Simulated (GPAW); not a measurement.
CsPbCl3:

```
CELL_PARAMETERS angstrom
5.60500 0.00000 0.00000
0.00000 5.60500 0.00000
0.00000 0.00000 5.60500
ATOMIC_POSITIONS crystal
Pb 0.50000 0.50000 0.50000
Cs 0.00000 0.00000 0.00000
Cl 0.50000 0.00000 0.50000
Cl 0.00000 0.50000 0.50000
Cl 0.50000 0.50000 0.00000
```

* Program: GPAW 26.7.0
* Task: relaxation of cell and atoms
* Functional: PBEsol
* Dispersion: D3(BJ)
* Potentials or basis: PAW data sets generated in the run's folder for this functional
* Cutoff: 600 eV
* Basis: pw
* k mesh: 5 × 5 × 5
* Occupations: fermi-dirac, width 0.05 eV
* Spin: no spin polarisation

At the start: pressure -0.8 GPa; volume 35.22 Å³/atom.

Problem. How do energy, volume and symmetry change on relaxing?

Solution. Over 3 steps the energy falls by 2.6 meV/atom and the volume is 34.02 Å³/atom (-3.4 %); space group Pm-3m (No. 221, to 0.05 Å).

The path:
```csv
step,energy change (eV),largest force (eV/Å),pressure (GPa),volume (Å³)
1,0.0000,0.0000,-0.84,176.09
2,-0.0013,0.0000,-0.80,175.81
3,-0.0131,0.0000,0.04,170.11
```

Final structure:
```
Pb Cs Cl
1.0
     5.54090    0.00000    0.00000
     0.00000    5.54090    0.00000
     0.00000    0.00000    5.54090
Pb Cs Cl
1 1 3
Direct
  0.50000 0.50000 0.50000
  0.00000 0.00000 0.00000
  0.50000 0.00000 0.50000
  0.00000 0.50000 0.50000
  0.50000 0.50000 0.00000
```

Caveat: the real-space grid changes only in steps as the cell moves.

Run time: the PBEsol+D3(BJ) cell relaxation behind this (5 atoms in its input) took 3.3 min on one thread of Intel Xeon at 2.5 GHz (Skylake/Cascade Lake). The host was shared with other jobs, which can slow a run.
